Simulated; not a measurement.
**Debugging a calculation of CuO**

Intended: CuO, r2SCAN, plane waves and PAW. The input:

```yaml
crystal:
  lattice:
    - [2.34465, -1.7134, 0.0]
    - [2.34465, 1.7134, 0.0]
    - [-0.86055, 0.0, 5.05944]
  atoms:
    - { symbol: Cu, position: [0.0032, 0.4968, 0.0] }
    - { symbol: Cu, position: [0.4968, 0.0032, 0.5] }
    - { symbol: O, position: [0.5714, 0.4056, 0.2537] }
    - { symbol: O, position: [0.4056, 0.5714, 0.7537], spin: 2.0 }
basis:
  ecutwfc: 500
kpoints:
  mp_grid: { grid: [16, 16, 8] }
hamiltonian:
  xc: r2scan
scf:
  occupations: { method: gaussian, width: 0.1 }
output:
  forces: true
  stress: true
  eigenvalues: true
  populations: true
magnetization:
  spin_polarized: false
```

Command:

```bash
dft run input.yaml --threads 1 --pin off --max-ram 2560MiB --backend cpu --events-out ev --progress --plain --runs-dir out
```

Output, shortened:

```text
Error: inconsistent input (magnetization.spin_polarized): false but per-atom `spin:`, `per_species`, `initial_magnetization`, `magnetic_field`, or `spin_locking` is set
```

Task: What is the cause?
A. An unconverged density accepted at the iteration limit
B. Starting moments without spin polarisation
C. Fixed occupations on a metal
D. A relaxation cut at too few steps
E. Too few SCF iterations allowed

Result: B. Moments need two spin channels. The cure is spin polarisation switched on.

Fix:

```diff
 crystal:
   atoms:
-    - { symbol: Cu, position: [0.0032, 0.4968, 0.0] }
-    - { symbol: Cu, position: [0.4968, 0.0032, 0.5] }
-    - { symbol: O, position: [0.5714, 0.4056, 0.2537] }
-    - { symbol: O, position: [0.4056, 0.5714, 0.7537], spin: 2.0 }
+    - { symbol: Cu, position: [0.0032, 0.4968, 0.0], spin: 0.7 }
+    - { symbol: Cu, position: [0.4968, 0.0032, 0.5], spin: 0.7 }
+    - { symbol: O, position: [0.5714, 0.4056, 0.2537], spin: 0.35 }
+    - { symbol: O, position: [0.4056, 0.5714, 0.7537], spin: 0.35 }
 magnetization:
-  spin_polarized: false
+  spin_polarized: true
```

The mended run converges, with site moments (μB) Cu +0.64 (×2), O +0.32 (×2), a pressure of 0.14 GPa.

The mended run took 9.4 min on 1 thread of Oxide Virtual Turin-like Processor (Zen 5), on a shared host, peak memory 1.5 GiB.